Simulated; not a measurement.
Input of a run:

input.yaml

```yaml
crystal:
  lattice:
    - [0.0, 2.625, 2.625]
    - [2.625, 0.0, 2.625]
    - [2.625, 2.625, 0.0]
  atoms:
    - { symbol: Zr, position: [0.0, 0.0, 0.0] }
    - { symbol: S, position: [0.5, 0.5, 0.5] }
kpoints:
  mp_grid: { grid: [9, 9, 9] }
scf:
  occupations: { method: fermi_dirac, width: 0.05 }
hamiltonian:
  xc: pbe
  pseudopotentials: { kind: all_electron, lapw: { basis_error: 0.001 } }
output:
  forces: true
  stress: true
relax:
  f_tol: 0.02
  max_steps: 60
  cell: {}
```

Potentials or basis: all-electron LAPW, scalar-relativistic.

Launch:

```sh
$ dft run input.yaml --threads 1 --pin off --max-ram 3072MiB --backend cpu --events-out ev --progress --plain --runs-dir out
```

(1) What does it give for the relaxed cell?

(2) What does it give for the relaxed volume?

Answers

(1) a = 3.697 Å, b = 3.697 Å, c = 3.697 Å, α = 60.00°, β = 60.00°, γ = 60.00°.

(2) 17.87 Å³/atom.

The PBE cell relaxation behind this (2 atoms in its input) took 16 s of wall time on one thread of Arm Neoverse V1, with a peak memory of 0.29 GiB. The host was shared, and the program was a development build.
